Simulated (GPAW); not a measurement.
Runs of GPAW 26.7.0 on Si2Ni. Symmetry: Fm-3m, No. 225, cubic system. Conventional cell: a = 5.406 Å, b = 5.406 Å, c = 5.406 Å, α = 90.00°, β = 90.00°, γ = 90.00°. Around Ni (site symmetry m-3m) lie 8 Si at 2.34 Å. Si (site symmetry -43m) is surrounded by 4 Ni at 2.34 Å. 

```tsv
task	level	potentials or basis	spin	cell	k mesh	smearing	optimizer	fmax	max steps	convergence	band path	gap on the mesh (eV)	pressure (GPa)	moment (μB)	relaxed volume (Å³/atom)
relaxation of cell and atoms	PBEsol	PAW data sets generated in the run's folder for this functional, pw	collinear, ferromagnetic start	relaxed	7 × 7 × 7	fermi-dirac 0.05 eV	BFGS	0.02 eV/Å	60	density=1e-05 forces=0.0001	-	none	0.0	0.00	13.14
relaxation of cell and atoms	revPBE+D3(BJ)	the program's PAW data sets (release 1.2.1) made for this functional, pw	collinear, ferromagnetic start	relaxed	9 × 9 × 9	fermi-dirac 0.05 eV	LBFGS	0.05 eV/Å	60	density=1e-05 forces=0.0001	-	none	0.1	0.00	12.84
single point	PBE	GPAW PAW data sets (gpaw-data 1.2.1), pw	collinear, ferromagnetic start	as given	9 × 9 × 9	gaussian 0.019 eV	-	-	-	-	-	none	5.3	0.00	-
single point	PBE	GPAW PAW data sets (gpaw-data 1.2.1), pw	collinear, ferromagnetic start	as given	9 × 9 × 9	gaussian 0.026 eV	-	-	-	-	-	none	5.3	0.00	-
relaxation of cell and atoms	PBEsol+D3	PAW data sets generated in the run's folder for this functional, pw	collinear, ferromagnetic start	relaxed	7 × 7 × 7	fermi-dirac 0.05 eV	BFGS	0.02 eV/Å	60	density=1e-05 forces=0.0001	-	none	0.1	0.00	(b)
single point	PBE	GPAW PAW data sets (gpaw-data 1.2.1), pw	collinear, ferromagnetic start	as given	9 × 9 × 9	gaussian 0.012 eV	-	-	-	-	-	none	5.3	0.00	-
single point	PBE	GPAW PAW data sets (gpaw-data 1.2.1), pw	collinear, ferromagnetic start	as given	9 × 9 × 9	gaussian 0.016 eV	-	-	-	-	-	none	5.3	0.00	-
band structure	LDA	the program's PAW data sets (release 1.2.1) made for this functional, pw	collinear, ferromagnetic start	as given	9 × 9 × 9	fermi-dirac 0.05 eV	-	-	-	-	GXWKGLUWLK,UX	-	(a)	0.00	-
single point	PBE	GPAW PAW data sets (gpaw-data 1.2.1), pw	collinear, ferromagnetic start	as given	9 × 9 × 9	gaussian 0.022 eV	-	-	-	-	-	none	5.3	0.00	-
single point	WC	PAW data sets generated in the run's folder for this functional, pw	collinear, random start	as given	9 × 9 × 9	fermi-dirac 0.05 eV	-	-	-	-	-	none	0.9	0.00	-
band structure	revPBE	the program's PAW data sets (release 1.2.1) made for this functional, pw	collinear, ferromagnetic start	as given	9 × 9 × 9	fermi-dirac 0.05 eV	-	-	-	-	GXWKGLUWLK,UX	-	7.2	0.00	-
single point	LDA	the program's PAW data sets (release 1.2.1) made for this functional, pw	collinear, ferromagnetic start	as given	9 × 9 × 9	gaussian 0.05 eV	-	-	-	-	-	none	-3.3	0.00	-
```

Alike in all rows: cutoff (eV) 600.

Fill in the values left out.

(a) -3.4; (b) 12.87.

Caveats: the stock nickel data set gives pressures a few GPa off other programs; each step starts from the last one's moments, so a moment once lost doesn't come back (some runs); the real-space grid changes only in steps as the cell moves (some runs); pairwise dispersion overbinds metals, which lowers pressure and volume (some runs).

A k mesh can miss the band edges.

A gap of «none» marks a metal or a gap under the smearing width.

Not every run made on this cell is shown here.

Time and hardware: 12 timed runs behind this (inputs of 3 atoms) needed 50 s to 3 min of wall time each (median 64 s), on one thread of various Arm Neoverse and Intel Xeon processors. Of these: WC single point, 50 s; LDA single point, 62 s; LDA band structure, 2.1 min; revPBE band structure, 2.6 min; PBEsol+D3 cell relaxation, 2.9 min; revPBE+D3(BJ) cell relaxation, 3 min. This isn't a like-for-like benchmark. The hosts were shared with other jobs.
